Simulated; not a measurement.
**What DFT gives for LuAl₈Fe₄**

```
Lu Al Fe
1.0
     0.00000    0.00000    5.11982
     4.42830   -4.42830    2.55991
     4.42830    4.42830   -2.55991
Lu Al Fe
1 8 4
Direct
  0.00000 0.00000 0.00000
  0.50000 0.78070 0.78070
  0.28070 0.21930 0.78070
  0.50000 0.21930 0.21930
  0.71930 0.78070 0.21930
  0.00000 0.34049 0.34049
  0.34049 0.65951 0.34049
  0.00000 0.65951 0.65951
  0.65951 0.34049 0.65951
  0.50000 0.00000 0.50000
  0.50000 0.50000 0.00000
  0.00000 0.00000 0.50000
  0.00000 0.50000 0.00000
```

The numbers come from plane-wave PAW DFT: PBE, no spin polarisation, 420 eV, 8×8×8 Γ-centred k points, fermi-dirac occupations (width 0.1 eV). Nothing was relaxed.

Q: Describe some of the short contacts.

A: Fe–Fe at 2.56 Å: least valence density 0.34 e/Å³ and ELF 0.34 there. Both are smooth PAW fields, read partly inside the augmentation spheres.

Q: Is the cell too large or too small?

A: The pressure is -9.5 GPa (compression positive), so with the atoms held at these fractions the cell would first shrink.

Q: How is the charge shared?

A: Bader charges in e: Lu +1.44, Al +0.49 to +0.67, Fe -1.52. In the mean Lu gives up most and Fe takes most.

Q: Where is the largest force?

A: The largest is on Al9 (and as large on other atoms): 0.16 eV/Å, components (0.00, 0.16, 0.00). It makes 73° with the line to a nearest neighbour, Fe11 at 2.68 Å.

Q: Is it stable against the elements?

A: -0.33 eV an atom against the elements' usual phases (free molecules for gases, crystals otherwise, with no correction for O₂ or N₂), so it is bound against them; other compounds may still compete. Relaxing would lower it.

Q: Is there a gap?

A: It is a metal, with about 15 states/eV a cell as the mean within 0.25 eV of the Fermi level, mostly Fe d (81 %).

Origin: a database entry at a rescaled volume. Caveats: no spin polarisation, so a magnetic state may lie lower.

Cost: 3.7 min on 1 thread of AMD EPYC 7R13 Processor (Zen 3), on a shared host, peak memory 1.1 GiB (start from a saved density). The time holds forces, stress, Bader, DOS, bands, ELF.
